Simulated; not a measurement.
# TiSe2 (P-3m1): single point with PBE

Aim: the single point of TiSe2 with PBE.

The COD entry that gives the cell may itself be a prediction, so a difference from it is no test against experiment.

Everything below comes from runs of the program. Logs are shortened: lines on timing, memory, paths and dates and some standing lists are left out, and cuts for length are marked.

**1. The structure**

The structure is trigonal, space group P-3m1 (No. 164). The conventional cell has a = 3.536 Å, b = 3.536 Å, c = 6.004 Å, α = 90.00°, β = 90.00°, γ = 120.00°. Se (site symmetry 3m) is surrounded by 3 Ti at 2.55 Å. Ti (site symmetry -3m) is surrounded by 6 Se at 2.55 Å.

**2. Single point, PBE**

input.yaml

```yaml
crystal:
  lattice:
    - [3.536, 0.0, 0.0]
    - [-1.768, 3.0622658278, 0.0]
    - [0.0, 0.0, 6.004]
  atoms:
    - { symbol: Se, position: [0.6666666667, 0.3333333333, 0.7448] }
    - { symbol: Se, position: [0.3333333333, 0.6666666667, 0.2552] }
    - { symbol: Ti, position: [0.0, 0.0, 0.0] }
kpoints:
  mp_grid: { grid: [6, 6, 4] }
scf:
  occupations: { method: fermi_dirac, width: 0.02 }
hamiltonian:
  xc: pbe
  pseudopotentials: { kind: all_electron, lapw: { basis_error: 0.002 } }
output:
  forces: true
  stress: true
  eigenvalues: true
```

Potentials or basis: all-electron LAPW, scalar-relativistic.

Command:

```console
dft run input.yaml --threads 2 --pin off --max-ram 6144MiB --backend cpu --events-out ev --progress --plain --runs-dir out
```

Standard output:

```text
Warning: RAYON_NUM_THREADS=2 ignored (pool sized by the plan → 2); use --threads N
LAPW: plane waves up to 8.072 Å⁻¹, error target 2.0e-3 eV per atom; small_component_spin mean_spin; Ti in spheres of 1.286 Å, 12 of its electrons in bands, Dirac shells []; Se in spheres of 1.267 Å, 24 of its electrons in bands, Dirac shells [] (how accurate: hamiltonian.pseudopotentials.lapw.basis_error, Limitations)
Engine: dft, aarch64-unknown-linux-gnu
Pseudopotentials: kind: all_electron
Pseudopotential: Se, LAPW, valence charge 24, lapw/all_electron/scalar/gaussian/Se, Koelling and Harmon's equation, gaussian nucleus
Pseudopotential: Ti, LAPW, valence charge 12, lapw/all_electron/scalar/gaussian/Ti, Koelling and Harmon's equation, gaussian nucleus
Functional definition: PBE
  parameter kappa = 0.804
  parameter beta = 0.06672455060314922
  exchange = pbe_x(kappa = kappa, mu = beta*pi^2/3)
  correlation = pbe_c(beta = beta)
Crystal: 3 atoms, lattice volume = 65.012 Å³
Basis set: ecut = 248.24284173041306 eV, 573 PW (Γ), exchange–correlation at level 2
Bands: 36, of which v1, the nominal top of the filled ones, is band 30 counted from 1 (29 counted from 0)
Symmetry: 12 space group operations
Space group: P-3m1 (ITA 164), of the structure as read, at distance tolerance 4.0e-5 Å
k-points: 24 of 144
Non-local potential: Se, projectors of the file, none
Non-local potential: Ti, projectors of the file, none
Initial density: superposition of atomic densities (chi_scale 0.1, normalization cell, long waves kept (reshape's long-wave potential 0.10 eV rms))
Initial wavefunctions: plane waves of lowest kinetic energy (no species holds an atomic orbital)
Functional: x = pbe(κ = 0.804, μ = 0.2195149727645171), c = pbe(β = 0.06672455060314922)
iter 1 solved again at ethr=1.68e-3 eV; its pass at ethr=1.00e-1 eV (dr2=1.01e0 eV) is discarded
SCF iter   1: F=—  HF=-155488.396986 eV  |F-HF|=—  |Δ(HF+E_count)|=         —  Δρ=3.37e-2  dr2=1.01e0  ethr=1.68e-3  ⟨swp⟩=2.0  Hψ=5625  notcnv=0
preconditioner: auto → LDOS  [insulator: Δε(μ)=0.097 eV  Ē_g=8.337 eV  σ=0.020 eV  W_gap=0.70  n_scr=22 (ndim 8)  ℏωp=18.4 eV  f_vac=0.041  D(μ)=0.69/eV (n_scr^D=2)  ε∞_Penn≈5.9  β→1.0]
SCF iter   2: F=—  HF=-155489.508489 eV  |F-HF|=—  |Δ(HF+E_count)|=    1.11e0  Δρ=6.69e-2  dr2=6.03e0  ethr=1.68e-3  ⟨swp⟩=3.0  Hψ=3042  notcnv=0  recentre
SCF iter   3: F=—  HF=-155488.067063 eV  |F-HF|=—  |Δ(HF+E_count)|=    1.44e0  Δρ=1.72e-2  dr2=2.60e-1  ethr=1.68e-3  ⟨swp⟩=3.0  Hψ=2928  notcnv=0
iter 4 solved again at ethr=2.84e-5 eV; its pass at ethr=4.34e-4 eV (dr2=1.71e-2 eV) is discarded
SCF iter   4: F=—  HF=-155487.998545 eV  |F-HF|=—  |Δ(HF+E_count)|=   6.85e-2  Δρ=4.06e-3  dr2=1.71e-2  ethr=2.84e-5  ⟨swp⟩=2.0  Hψ=4552  notcnv=0
SCF iter   5: F=—  HF=-155487.994922 eV  |F-HF|=—  |Δ(HF+E_count)|=         —  Δρ=5.47e-4  dr2=4.80e-4  ethr=2.84e-5  ⟨swp⟩=2.0  Hψ=2756  notcnv=0
the basis was enlarged: its passes take 86.2 KiB over the memory plan, 2 of 2 planned eigensolver slots
SCF iter   6: F=—  HF=-155487.994936 eV  |F-HF|=—  |Δ(HF+E_count)|=   1.34e-5  Δρ=8.42e-5  dr2=6.20e-6  ethr=8.01e-7  ⟨swp⟩=2.0  Hψ=2616  notcnv=0
SCF iter   7: F=—  HF=-155487.994918 eV  |F-HF|=—  |Δ(HF+E_count)|=   1.80e-5  Δρ=7.90e-5  dr2=7.97e-6  ethr=1.03e-8  ⟨swp⟩=2.2  Hψ=2622  notcnv=0
SCF iter   8: F=—  HF=-155487.994916 eV  |F-HF|=—  |Δ(HF+E_count)|=   1.39e-6  Δρ=1.75e-5  dr2=3.05e-7  ethr=1.03e-8  ⟨swp⟩=2.0  Hψ=2616  notcnv=0
SCF iter   9: F=—  HF=-155487.994916 eV  |F-HF|=—  |Δ(HF+E_count)|=   1.28e-7  Δρ=7.73e-6  dr2=8.50e-8  ethr=5.08e-10  ⟨swp⟩=2.4  Hψ=2629  notcnv=0
SCF iter  10: F=-155487.994916 eV  HF=-155487.994916 eV  |F-HF|=2.04e-10  |Δ(HF+E_count)|=   1.36e-8  Δρ=6.38e-7  dr2=1.91e-10  ethr=1.42e-10  ⟨swp⟩=2.0  Hψ=2616  notcnv=0
SCF 1 converged in 10 iterations: F = -155487.994916 eV  dr2 = 1.91e-10
SCF converged after 10 iterations
Free energy (F): -155487.994916 eV
Harris-Foulkes:  -155487.994916 eV  (|F-HF|=2.04e-10)
Internal energy: -155487.992419 eV  (E = F + TS)
E sigma→0 (E₀):  -155487.993668 eV
Entropy (-TS):   -0.002497 eV (-0.832 meV/atom)
Fermi energy:    10.236765 eV
--- Per-component energies (eV) ---
  E_band       = -3330.398358
  E_kinetic    = 158847.754689
  E_xc         = -5939.956240
  E_electrostatic = -308395.790869  (all electrons and nuclei)
  E_smearing   = -0.002497  (= −TS)
  E_closure    = 0.000000  (closes the sum)
  E_atoms      = -155470.965065  (free atoms, spherical and without spin; not in F)
  Σ components = -155487.994916   (vs F -155487.994916, Δ=0.00e0)
  Basis errors (estimates in eV, not in F): energy 7.8e-4 per atom: plane waves 7.0e-4 (4.0e-4 summed), levels above the bands 2.0e-128, relativity 1.5e-7, radial functions 8.7e-5, core shells 7.3e-7; eigenvalues (radial functions only) 2.0e-6; not estimated: angular momenta, meshes, grids; target (lapw.basis_error) 2.0e-3; muffin-tin radii Ti 1.286 Å, Se 1.267 Å
--- Forces (eV/Å), atoms counted from 1 ---
  atom   1  Se    -0.00000000    -0.00000000    -0.10215110
  atom   2  Se     0.00000000     0.00000000     0.10215110
  atom   3  Ti     0.00000000     0.00000000     0.00000000
  max |Σ_I F_I| component: 2.31e-18 eV/Å
--- Stress (GPa, compression-positive) ---
        0.826552       0.000000      -0.000000
        0.000000       0.826552      -0.000000
       -0.000000      -0.000000       2.750406
  P = ⅓ Tr σ = 1.4678 GPa (14.678 kbar)
--- Band table (eV; the first three rows and the last of 24) ---
  k-point 0: bands = ["-197.4062", "-197.4062", "-136.8790", "-136.8790", "-136.8790", "-136.8790", "-136.8624", "-136.8624", "-47.3724", "-37.0997", "-37.0997", "-37.0994", "-37.0994", "-37.0876", "-37.0876", "-37.0869", "-37.0869", "-37.0804", "-37.0799", "-23.6066", "-23.5913", "-23.5913", "-3.7511", "-2.3230", "4.8671", "7.8966", "7.8966", "10.3962", "10.6741", "10.6741", "10.6780", "10.6780", "10.8625", "13.5281", "13.5281", "15.8655"]
  k-point 1: bands = ["-197.4062", "-197.4062", "-136.8790", "-136.8790", "-136.8790", "-136.8790", "-136.8624", "-136.8624", "-47.3724", "-37.0998", "-37.0998", "-37.0993", "-37.0993", "-37.0875", "-37.0875", "-37.0870", "-37.0870", "-37.0803", "-37.0800", "-23.6067", "-23.5913", "-23.5913", "-3.6068", "-2.5585", "5.4329", "7.9237", "7.9237", "9.0428", "10.5630", "10.5630", "10.6696", "10.6696", "11.3176", "13.6908", "13.6908", "16.0639"]
  k-point 2: bands = ["-197.4062", "-197.4062", "-136.8790", "-136.8790", "-136.8790", "-136.8790", "-136.8624", "-136.8624", "-47.3724", "-37.0998", "-37.0998", "-37.0993", "-37.0993", "-37.0873", "-37.0873", "-37.0872", "-37.0872", "-37.0802", "-37.0801", "-23.6067", "-23.5913", "-23.5913", "-3.3564", "-2.8947", "6.4519", "7.6414", "7.9520", "7.9520", "10.4589", "10.4589", "10.6602", "10.6602", "11.4346", "13.8514", "13.8514", "16.3313"]
  k-point 23: bands = ["-197.4062", "-197.4062", "-136.8790", "-136.8790", "-136.8790", "-136.8790", "-136.8624", "-136.8624", "-47.3646", "-37.0990", "-37.0985", "-37.0985", "-37.0979", "-37.0877", "-37.0877", "-37.0875", "-37.0870", "-37.0791", "-37.0791", "-23.6527", "-23.6527", "-23.5839", "-1.9926", "-1.9926", "5.9344", "5.9344", "6.4032", "7.0807", "8.1348", "8.1348", "11.3245", "11.4782", "11.4782", "13.6174", "13.6174", "17.2115"]
```

Run time: 5.5 s. Hardware: 2 threads of Arm Neoverse V2, shared host; peak memory 0.32 GiB.

What came out:

| Quantity | Value |
| --- | --- |
| Free energy | -155487.9949 eV |
| Pressure | 1.5 GPa |
| Largest force | 0.102 eV/Å |
| Band gap on the k mesh | none (metal or under the smearing width) |

Forces on the atoms (eV/Å):
```
Se   0.000  0.000 -0.102
Se   0.000  0.000  0.102
Ti   0.000  0.000  0.000
```

Levels at points of the mesh, in eV from the Fermi level:
```csv
k point,band 28,band 29,band 30,band 31,band 32,band 33
"(0.00, 0.00, 0.00)",0.16,0.44,0.44,0.44,0.44,0.63
"(0.00, 0.00, -0.50)",-2.28,0.22,0.22,0.42,0.42,1.20
"(0.00, -0.50, 0.00)",-2.73,-2.31,-1.42,0.07,1.33,1.72
"(0.00, -0.50, -0.50)",-2.53,-1.24,-1.02,-0.18,1.33,1.69
```

Caveat: the k mesh is thin for a metal, which can move the energy by tens of meV per atom; this functional lacks dispersion, which binds the layers, so the pressure and a relaxed spacing across them are unreliable.
